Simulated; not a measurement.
Band structure of Ag2O

```yaml
crystal:
  lattice:
    - [3.21547, 0.00000, 0.00000]
    - [-1.60773, 2.78468, 0.00000]
    - [0.00000, 0.00000, 4.98855]
  atoms:
    - { symbol: Ag, position: [0.66667, 0.33333, 0.28738] }
    - { symbol: Ag, position: [0.33333, 0.66667, 0.71262] }
    - { symbol: O, position: [0.00000, 0.00000, 0.00000] }
```

Atom numbers follow the list: Ag1, Ag2, O3.

The cell is the one relaxed in the Materials Project (mp-7711), not relaxed further here; entries there can be hypothetical.

Theory: DFT, r2SCAN, all-electron LAPW, scalar-relativistic.

Numerical set-up: a Γ-centred 13×13×7 k mesh, Fermi–Dirac smearing of 0.03 eV, basis error target 1 meV/atom, no spin polarisation.

Points in fractions of the reciprocal vectors of this cell: Γ (0, 0, 0), M (0.5, 0, 0), K (0.333, 0.333, 0), A (0, 0, 0.5), L (0.5, 0, 0.5), H (0.333, 0.333, 0.5). The path joins them by straight lines in the order Γ–M–K–Γ–A–L–H–A–L; legs that retrace an earlier one aren't tabulated. Energies are in eV from the Fermi level.

Problem. List the levels at K between -8 and 6 eV.

Solution. -4.81 (×2), -4.64, -4.36, -4.11 (×2), -2.95, -2.60 (×2), -2.49, -1.59 (×2), 0.10, 5.40 (×2), 5.83.

Problem. List the levels at H between -8 and 6 eV.

Solution. -5.15 (×2), -4.92, -4.23, -3.64 (×2), -2.80, -2.51 (×2), -2.04, -1.54 (×2), -0.67, 4.34 (×2).

Problem. List the levels at M between -8 and 6 eV.

Solution. -5.43, -4.96, -4.73, -4.63, -4.15, -3.19, -2.61, -2.46, -2.32, -2.19, -1.80, -0.98, -0.77, 3.04, 3.94.

Problem. What is the band gap?

Solution. none: bands cross the Fermi level, a metal.

Cost: the run behind this (3 atoms in its input) took 57 s of wall time on one thread (processor not recorded). Launch command: `dft run input.yaml --threads 1 --pin off --max-ram 4096MiB --backend cpu --events-out ev --progress --plain --runs-dir out`. The program was a development build.
